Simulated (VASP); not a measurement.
LuNiC2:

```
Lu Ni C
1.0
     3.44770    0.00000    0.00000
     0.00000    2.22836    2.95700
     0.00000   -2.22836    2.95700
Lu Ni C
1 1 2
Direct
  0.00000 0.99823 0.99823
  0.50000 0.38891 0.38891
  0.50000 0.54479 0.85307
  0.50000 0.85307 0.54479
```

The cell is a database's computed one.

| Item | Value |
| --- | --- |
| Program | VASP 6.6.1 |
| Task | relaxation of cell and atoms |
| Functional | revPBE |
| Potentials or basis | VASP PAW PBE potentials, release 64 (Lu, Ni, C) |
| Cutoff | 600 eV |
| k mesh | 6 × 6 × 6 |
| Occupations | fermi-dirac, width 0.05 eV |
| Spin | collinear spin, ferromagnetic start |
| Starting moments | [0.0, 1.0, 0.0, 0.0] μB |

At the start: pressure 8.1 GPa; volume 11.36 Å³/atom.

Problem. How do energy, volume and symmetry change on relaxing?

Solution. Over 11 steps the energy falls by 12.1 meV/atom and the volume is 11.88 Å³/atom (+4.6 %); space group Amm2 (No. 38, to 0.05 Å); moment 0.00 μB per cell.

The path:
```tsv
step	energy change (eV)	largest force (eV/Å)	pressure (GPa)	volume (Å³)
1	0.0000	0.1570	8.10	45.44
2	0.0371	1.5053	-8.34	49.32
3	-0.0403	0.6174	0.55	47.01
4	-0.0267	1.2119	-0.40	48.02
5	-0.0475	0.1060	-0.07	47.39
6	-0.0475	0.1026	-0.07	47.38
7	-0.0481	0.0392	0.32	47.36
8	-0.0482	0.0356	0.30	47.36
9	-0.0483	0.1048	-0.02	47.47
10	-0.0484	0.0606	0.06	47.43
11	-0.0485	0.0044	-0.04	47.53
```

Final structure:
```yaml
crystal:
  lattice:
    - [3.50288, 0.00000, 0.00000]
    - [0.00000, 2.25880, 3.00337]
    - [0.00000, -2.25880, 3.00337]
  atoms:
    - { symbol: Lu, position: [0.00000, 0.99957, 0.99957] }
    - { symbol: Ni, position: [0.50000, 0.38779, 0.38779] }
    - { symbol: C, position: [0.50000, 0.54603, 0.85162] }
    - { symbol: C, position: [0.50000, 0.85162, 0.54603] }
```

Caveat: the PAW data sets were made with another functional, which shifts forces and pressure a little.

Cost: the revPBE cell relaxation behind this (4 atoms in its input) took 13 min of wall time on one MPI rank of Intel Xeon Platinum 8488C (Sapphire Rapids). Launch command: `mpirun -np 1 vasp_std > vasp.out`. The host was shared with other jobs.
